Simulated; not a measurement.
BaAg₂GeS₄: consecutive steps of a trajectory

Computed with DFT PBE, scalar-relativistic, plane waves, PAW. The runs took a 420 eV cutoff, a shifted (0.5, 0.5, 0.5 steps) 2×2×2 mesh and Fermi–Dirac smearing (0.1 eV). The mesh is coarse. No spin polarisation.

16 atoms, starting at 1.04 times the perfect crystal's volume (space group I-42m, the cell as given, not relaxed at this level); Langevin thermostat and barostat at 1200 K (friction 0.005 fs⁻¹), target pressure 2 GPa; 33 steps of 6 fs. The run is short and not equilibrated. The steps keep the starting cell's plane waves. The time step is on the long side.

Positions in Å, velocities in 0.01 Å/fs, forces in eV/Å; dE is the potential energy from the first frame shown.

```xyz
16
Lattice="6.9250 0.0000 0.0000 0.0000 6.9250 0.0000 0.0000 0.0000 8.1309" Properties=species:S:1:pos:R:3:v100:R:3:forces:R:3 pbc="T T T" time_fs=132.00 dE_eV=0.0000 T_K=737
Ba   -0.2084    0.1565    0.1876   -0.1463    0.4156   -0.1450    0.2251    0.0143   -0.9811
Ba    3.7002    3.4222    4.3168    0.1543   -0.0865    0.1071   -0.0421    0.3802   -0.6203
Ag   -0.1292    3.3806    2.0676    0.0260    0.0650    0.1138    0.9014    0.5727    0.2726
Ag    3.3707    0.1129    5.7995    0.4725   -0.1996   -0.4562    0.3434   -0.0032    0.1894
Ag    2.9964    0.0625    2.1704   -0.2365    0.3883   -0.1971    0.5128   -0.1262   -0.1273
Ag    0.4918    3.5389    5.8151    0.4389   -0.0308   -0.0589   -0.8364   -0.6887    0.2893
Ge    0.0720    0.1032    4.0215   -0.0712    0.3458   -0.0221   -0.3038   -1.1736    0.2224
Ge    3.5824    3.6441   -0.0382    0.1025    0.6345    0.2103   -1.3310    0.6954   -0.7232
S     1.4528    1.6468    3.2317    0.7221    0.3499    0.6533   -0.1719    0.2698   -0.8246
S     4.8853    4.7119    6.7209   -0.1271   -0.2968   -0.2661    0.7850    0.8429   -0.2679
S     1.3873    5.6258    5.2628   -0.3917   -0.1902   -0.5488   -0.0922    1.1187   -0.6043
S     4.8224    2.4278    1.1878    0.0568    0.0090    0.2671   -0.1647   -1.3082    1.1949
S     2.2050    2.2112    7.0039   -1.0176    0.0990   -0.0550    0.1739   -0.4550    0.0883
S     5.6238    5.7628    2.6709    0.1097    0.4468   -0.3987    0.2523    0.2609    0.4975
S     5.6835    1.2984    5.3016   -0.1710   -0.0783   -0.2694   -0.3457    0.2571    0.7438
S     2.1292    5.1906    0.7426   -0.1777    0.2135    0.4418    0.0939   -0.6572    0.6505
16
Lattice="6.9244 0.0000 0.0000 0.0000 6.9244 0.0000 0.0000 0.0000 8.1302" Properties=species:S:1:pos:R:3:v100:R:3:forces:R:3 pbc="T T T" time_fs=138.00 dE_eV=0.0619 T_K=689
Ba   -0.2156    0.1798    0.1789   -0.0910    0.3620   -0.1462    0.2653    0.0018   -1.0158
Ba    3.7063    3.4164    4.3224    0.0615   -0.0938    0.0922   -0.0412    0.4385   -0.6840
Ag   -0.1309    3.3849    2.0746   -0.0818    0.0907    0.1262    0.9257    0.5519    0.2786
Ag    3.3979    0.0987    5.7727    0.4397   -0.2725   -0.4212    0.1718   -0.0158    0.1788
Ag    2.9835    0.0845    2.1595   -0.1853    0.3446   -0.1582    0.5486   -0.1126   -0.1180
Ag    0.5171    3.5369    5.8052    0.4028   -0.0254   -0.2528   -0.9733   -0.6326    0.2217
Ge    0.0643    0.1207    4.0220   -0.1756    0.2421    0.0392    0.0018   -1.1338   -0.0419
Ge    3.5835    3.6802   -0.0285   -0.0545    0.5559    0.1137   -1.4100    0.1080   -0.6379
S     1.4988    1.6709    3.2678    0.7818    0.4409    0.5632   -0.5809    0.0761   -0.7817
S     4.8815    4.7038    6.6982    0.0168    0.0453   -0.4549    0.7954    0.8705   -0.1074
S     1.3670    5.6193    5.2344   -0.2644    0.0040   -0.3766    0.0648    1.2593   -0.5278
S     4.8149    2.4205    1.2184   -0.3168   -0.2162    0.7264   -0.4338   -0.9697    0.8520
S     2.1449    2.2114    6.9984   -0.9261   -0.0758   -0.0736    0.7656   -0.3344    0.4402
S     5.6273    5.7940    2.6555    0.0225    0.6062   -0.1067    0.2248    0.1922    0.4962
S     5.6709    1.2925    5.2888   -0.2398   -0.1023   -0.1275   -0.4401    0.3802    0.8825
S     2.1191    5.1983    0.7728   -0.1513    0.0560    0.5593    0.1155   -0.6798    0.5644
16
Lattice="6.9235 0.0000 0.0000 0.0000 6.9235 0.0000 0.0000 0.0000 8.1291" Properties=species:S:1:pos:R:3:v100:R:3:forces:R:3 pbc="T T T" time_fs=144.00 dE_eV=0.1070 T_K=702
Ba   -0.2186    0.2014    0.1729   -0.0127    0.3582   -0.0522    0.2726   -0.0061   -1.0269
Ba    3.7099    3.4089    4.3263    0.0746   -0.1409    0.0555   -0.0095    0.5202   -0.7196
Ag   -0.1323    3.3921    2.0847    0.0338    0.1608    0.2185    0.8571    0.4987    0.2471
Ag    3.4258    0.0819    5.7444    0.5026   -0.2858   -0.4964    0.0470   -0.0229    0.1718
Ag    2.9692    0.1016    2.1519   -0.2759    0.2280   -0.0859    0.5803   -0.1086   -0.1296
Ag    0.5385    3.5346    5.7906    0.3108   -0.0295   -0.2108   -1.0450   -0.4844    0.1386
Ge    0.0572    0.1318    4.0243   -0.0493    0.1384    0.0508    0.2489   -0.8709   -0.1956
Ge    3.5768    3.7137   -0.0187   -0.1429    0.5556    0.2149   -1.1129   -0.4060   -0.5876
S     1.5453    1.6986    3.2949    0.7278    0.4622    0.3618   -1.0768   -0.2019   -0.7094
S     4.8849    4.7102    6.6682    0.1038    0.1761   -0.4810    0.6330    0.7273    0.2644
S     1.3598    5.6265    5.2081    0.0366    0.2559   -0.4642    0.1346    1.1967   -0.4094
S     4.7945    2.3959    1.2663   -0.3582   -0.5455    0.8400   -0.6297   -0.4726    0.4384
S     2.0910    2.2060    7.0048   -0.8221   -0.0853    0.3373    1.1834   -0.2457    0.6541
S     5.6270    5.8266    2.6535   -0.0093    0.4964    0.0460    0.1969    0.0773    0.4188
S     5.6495    1.2909    5.2834   -0.4409    0.0552   -0.0277   -0.3620    0.4072    0.9132
S     2.1096    5.1963    0.8021   -0.1591   -0.0930    0.4188    0.0822   -0.6082    0.5316
16
Lattice="6.9226 0.0000 0.0000 0.0000 6.9226 0.0000 0.0000 0.0000 8.1280" Properties=species:S:1:pos:R:3:v100:R:3:forces:R:3 pbc="T T T" time_fs=150.00 dE_eV=0.1397 T_K=696
Ba   -0.2176    0.2220    0.1703    0.0455    0.3298   -0.0334    0.2487    0.0116   -1.0412
Ba    3.7182    3.4022    4.3287    0.2169   -0.0635    0.0455   -0.0191    0.6174   -0.7291
Ag   -0.1297    3.4028    2.0960    0.0484    0.2094    0.1668    0.7012    0.4130    0.1896
Ag    3.4563    0.0666    5.7111    0.5272   -0.2241   -0.5870   -0.0373   -0.0301    0.1702
Ag    2.9551    0.1124    2.1489   -0.1808    0.1319   -0.0044    0.5966   -0.1023   -0.1518
Ag    0.5526    3.5332    5.7814    0.1626    0.0034   -0.0741   -0.9862   -0.2567    0.0698
Ge    0.0590    0.1376    4.0247    0.1081    0.0716   -0.0194    0.1915   -0.4379   -0.1861
Ge    3.5678    3.7474   -0.0059   -0.1251    0.5665    0.2118   -0.7114   -0.8636   -0.6191
S     1.5749    1.7227    3.3135    0.2373    0.3354    0.2783   -1.4192   -0.3815   -0.6701
S     4.9041    4.7225    6.6432    0.5355    0.2368   -0.2876    0.3794    0.5410    0.6654
S     1.3679    5.6518    5.1808    0.2406    0.5786   -0.4054    0.1530    0.8443   -0.1965
S     4.7646    2.3617    1.3194   -0.6206   -0.5399    0.9029   -0.6565    0.0318    0.0982
S     2.0500    2.1955    7.0273   -0.5168   -0.2409    0.4478    1.4104   -0.0812    0.7042
S     5.6291    5.8575    2.6529    0.1026    0.5477   -0.0611    0.1686   -0.0611    0.3552
S     5.6210    1.3037    5.2793   -0.4554    0.3621   -0.0939   -0.0531    0.2269    0.8003
S     2.0960    5.1876    0.8294   -0.2896   -0.1619    0.4973    0.0334   -0.4715    0.5412
16
Lattice="6.9223 0.0000 0.0000 0.0000 6.9223 0.0000 0.0000 0.0000 8.1277" Properties=species:S:1:pos:R:3:v100:R:3:forces:R:3 pbc="T T T" time_fs=156.00 dE_eV=0.1601 T_K=756
Ba   -0.2121    0.2422    0.1669    0.1381    0.3435   -0.0815    0.2000    0.0598   -1.0425
Ba    3.7313    3.3976    4.3291    0.2229   -0.0829   -0.0272   -0.0830    0.7164   -0.7002
Ag   -0.1286    3.4152    2.1117   -0.0189    0.2068    0.3569    0.5089    0.3135    0.1246
Ag    3.4854    0.0551    5.6724    0.4451   -0.1621   -0.6978   -0.1027   -0.0511    0.1760
Ag    2.9473    0.1201    2.1486   -0.0757    0.1255   -0.0038    0.5615   -0.0869   -0.1697
Ag    0.5605    3.5336    5.7753    0.1041    0.0212   -0.1202   -0.8434   -0.0824    0.0526
Ge    0.0653    0.1399    4.0226    0.0919    0.0260   -0.0413   -0.0455    0.1092   -0.0847
Ge    3.5598    3.7796    0.0072   -0.1231    0.4967    0.2233   -0.3863   -1.2210   -0.6705
S     1.5795    1.7471    3.3269   -0.0942    0.4678    0.1716   -1.5549   -0.4858   -0.6681
S     4.9397    4.7342    6.6316    0.6338    0.1459   -0.0614    0.1032    0.3870    0.9555
S     1.3811    5.6871    5.1525    0.2070    0.5627   -0.5062    0.2177    0.3597    0.0781
S     4.7195    2.3284    1.3727   -0.8619   -0.5300    0.8561   -0.4959    0.4280   -0.1400
S     2.0296    2.1870    7.0584   -0.1534   -0.0203    0.5902    1.4555    0.1355    0.6107
S     5.6355    5.8930    2.6526    0.1115    0.6266    0.0495    0.0956   -0.2361    0.2766
S     5.5937    1.3247    5.2830   -0.4134    0.3123    0.2063    0.3514   -0.0582    0.6250
S     2.0728    5.1712    0.8572   -0.4826   -0.3613    0.4308    0.0178   -0.2877    0.5768
16
Lattice="6.9218 0.0000 0.0000 0.0000 6.9218 0.0000 0.0000 0.0000 8.1272" Properties=species:S:1:pos:R:3:v100:R:3:forces:R:3 pbc="T T T" time_fs=162.00 dE_eV=0.1941 T_K=758
Ba   -0.2023    0.2644    0.1622    0.1878    0.3981   -0.0749    0.1505    0.0928   -1.0200
Ba    3.7426    3.3901    4.3239    0.1619   -0.1584   -0.1341   -0.1338    0.8272   -0.6140
Ag   -0.1266    3.4254    2.1339    0.0824    0.1357    0.3846    0.3418    0.2477    0.0675
Ag    3.5126    0.0459    5.6335    0.4659   -0.1441   -0.5833   -0.2001   -0.1164    0.1929
Ag    2.9475    0.1286    2.1466    0.0856    0.1586   -0.0588    0.4945   -0.0992   -0.1926
Ag    0.5646    3.5315    5.7650    0.0412   -0.0846   -0.2103   -0.6654   -0.0070    0.0997
Ge    0.0717    0.1426    4.0222    0.1127    0.0858    0.0390   -0.2739    0.6450    0.0348
Ge    3.5527    3.8042    0.0233   -0.0950    0.3216    0.3109   -0.1040   -1.4530   -0.7425
S     1.5680    1.7720    3.3290   -0.2891    0.3621   -0.0897   -1.5949   -0.5582   -0.6336
S     4.9789    4.7479    6.6278    0.6575    0.3063   -0.0346   -0.1720    0.2332    1.1475
S     1.3984    5.7226    5.1254    0.3799    0.5902   -0.3624    0.3162   -0.0979    0.3447
S     4.6765    2.2963    1.4210   -0.5435   -0.5082    0.7385   -0.2951    0.7279   -0.3208
S     2.0315    2.1871    7.1021    0.2098    0.0471    0.8605    1.3419    0.3342    0.3896
S     5.6430    5.9360    2.6572    0.1373    0.7987    0.0961   -0.0244   -0.4573    0.1376
S     5.5636    1.3379    5.2985   -0.5354    0.1130    0.3085    0.7895   -0.2626    0.4615
S     2.0436    5.1469    0.8834   -0.4852   -0.4172    0.4535    0.0290   -0.0564    0.6477
16
Lattice="6.9209 0.0000 0.0000 0.0000 6.9209 0.0000 0.0000 0.0000 8.1261" Properties=species:S:1:pos:R:3:v100:R:3:forces:R:3 pbc="T T T" time_fs=168.00 dE_eV=0.2477 T_K=762
Ba   -0.1930    0.2863    0.1560    0.1205    0.3348   -0.1299    0.1196    0.1169   -0.9870
Ba    3.7495    3.3824    4.3159    0.0824   -0.0814   -0.1136   -0.1561    0.9357   -0.4847
Ag   -0.1213    3.4316    2.1559    0.0899    0.0865    0.3581    0.1977    0.2159    0.0162
Ag    3.5381    0.0434    5.5977    0.3981    0.0562   -0.5872   -0.3019   -0.2057    0.2212
Ag    2.9511    0.1375    2.1427    0.0439    0.1368   -0.0652    0.4150   -0.1453   -0.2269
Ag    0.5657    3.5244    5.7492    0.0015   -0.1364   -0.2908   -0.4682    0.0057    0.1935
Ge    0.0787    0.1450    4.0227    0.1136    0.0148    0.0011   -0.4254    1.0998    0.1864
Ge    3.5453    3.8205    0.0416   -0.1255    0.2342    0.2938    0.1535   -1.5632   -0.8240
S     1.5463    1.7927    3.3220   -0.4255    0.3324   -0.1243   -1.5510   -0.5739   -0.5614
S     5.0227    4.7688    6.6329    0.7996    0.3949    0.2409   -0.4503    0.0537    1.2380
S     1.4241    5.7600    5.1064    0.4882    0.6447   -0.2286    0.3725   -0.5067    0.5633
S     4.6351    2.2683    1.4588   -0.7940   -0.3965    0.5179   -0.0660    0.9302   -0.4239
S     2.0531    2.1898    7.1580    0.4977    0.0670    1.0041    1.1124    0.5050    0.0620
S     5.6591    5.9757    2.6615    0.4091    0.5300    0.0430   -0.1975   -0.6943   -0.0180
S     5.5389    1.3493    5.3219   -0.2290    0.2636    0.4789    1.1948   -0.3797    0.3087
S     2.0111    5.1161    0.9068   -0.5849   -0.5621    0.3374    0.0509    0.2057    0.7365
```

**Question.** What is the next frame? The thermostat's random kicks make it one of many possible.

**Answer.**
```xyz
16
Lattice="6.9197 0.0000 0.0000 0.0000 6.9197 0.0000 0.0000 0.0000 8.1247" Properties=species:S:1:pos:R:3:v100:R:3:forces:R:3 pbc="T T T" time_fs=174.00 dE_eV=0.3014 T_K=726
Ba   -0.1887    0.3059    0.1491    0.0193    0.3213   -0.0982    0.1113    0.1492   -0.9297
Ba    3.7576    3.3787    4.3079    0.2111   -0.0233   -0.1252   -0.2082    0.9717   -0.3592
Ag   -0.1152    3.4357    2.1751    0.1069    0.0706    0.2920    0.0576    0.2217   -0.0391
Ag    3.5579    0.0416    5.5606    0.2832   -0.1155   -0.6173   -0.3049   -0.2347    0.2527
Ag    2.9505    0.1427    2.1392   -0.0464    0.0339   -0.0399    0.3367   -0.1841   -0.2540
Ag    0.5623    3.5153    5.7306   -0.1062   -0.1472   -0.2923   -0.2892   -0.0128    0.2894
Ge    0.0829    0.1455    4.0236    0.0283    0.0151    0.0613   -0.3878    1.4361    0.3851
Ge    3.5356    3.8311    0.0545   -0.1712    0.1409    0.1399    0.3353   -1.5788   -0.8003
S     1.5087    1.8083    3.3046   -0.7990    0.2035   -0.4263   -1.3496   -0.5326   -0.4438
S     5.0638    4.7959    6.6505    0.5800    0.5203    0.3819   -0.6762   -0.1239    1.2127
S     1.4555    5.7939    5.0955    0.5654    0.4933   -0.0944    0.3333   -0.8088    0.6871
S     4.5862    2.2508    1.4901   -0.7870   -0.1652    0.5307    0.2059    1.0346   -0.4870
S     2.0817    2.1915    7.2195    0.4431    0.0119    1.0541    0.8469    0.6082   -0.3179
S     5.6846    6.0086    2.6651    0.4506    0.5776    0.0762   -0.4550   -0.9608   -0.2035
S     5.5329    1.3596    5.3464    0.0784    0.0829    0.3627    1.3731   -0.4319    0.2160
S     1.9793    5.0838    0.9311   -0.4635   -0.4620    0.4823    0.0710    0.4471    0.7913
```

Wall time of the runs with 16 atoms in the input: PBE single point, 3.6 s; PBE dynamics run, 2 min. They ran on 4 threads (processor not recorded). Launch command: `dft run input.yaml --threads 4 --pin off --max-ram 5120MiB --backend cpu --events-out ev --progress --plain --runs-dir out`. This isn't a like-for-like benchmark. The program was a development build.
